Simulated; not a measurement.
# Structure relaxation of MgSe

Level of theory: DFT PBE, scalar-relativistic, plane waves, PAW. Cutoff 420 eV, Γ-centred k mesh, Gaussian smearing, no spin polarisation in the final step.

The start is a database structure of MgSe, space group F-43m (No. 216).

```
CELL_PARAMETERS angstrom
0.00000 2.96893 2.96893
2.96893 0.00000 2.96893
2.96893 2.96893 0.00000
ATOMIC_POSITIONS crystal
Mg 0.00000 0.00000 0.00000
Se 0.25000 0.25000 0.25000
```

Steps on the 8×8×8 mesh (2 atoms). 3 of 4 steps are shown, and the free energy counts from the last. Trial steps that were taken back and renewals of the plane-wave basis can be among the rows.

```csv
step,ΔF (meV/atom),V (Å³/atom),P (GPa)
1,3.2,26.17,1.38
2,0.0,26.87,0.12
4,0.0,26.93,0.00
```

A final relaxation ran on a 8×8×8 mesh. The relaxed crystal, F-43m (No. 216):

```
Mg Se
1.0
     0.00000    2.99750    2.99750
     2.99750    0.00000    2.99750
     2.99750    2.99750    0.00000
Mg Se
1 1
Direct
  0.00000 0.00000 0.00000
  0.75000 0.75000 0.75000
```

| Property | Result |
| --- | --- |
| Volume per atom | 26.93 Å³ |
| Density | 3.18 g/cm³ |
| Energy over the elements | -1.256 eV/atom |
| Gap on the 8×8×8 mesh | 2.54 eV |

Formation energies are uncorrected and refer to the elements' standard structures at the same level.

The final run used a 8×8×8 mesh on its 2-atom cell and 0.02 eV smearing.

A structure relaxed within its symmetry needn't be a true minimum.

Cost: 2 runs of about 0.06 core-minutes in all, on AMD EPYC 9B45 (Zen 5) (shared hosts).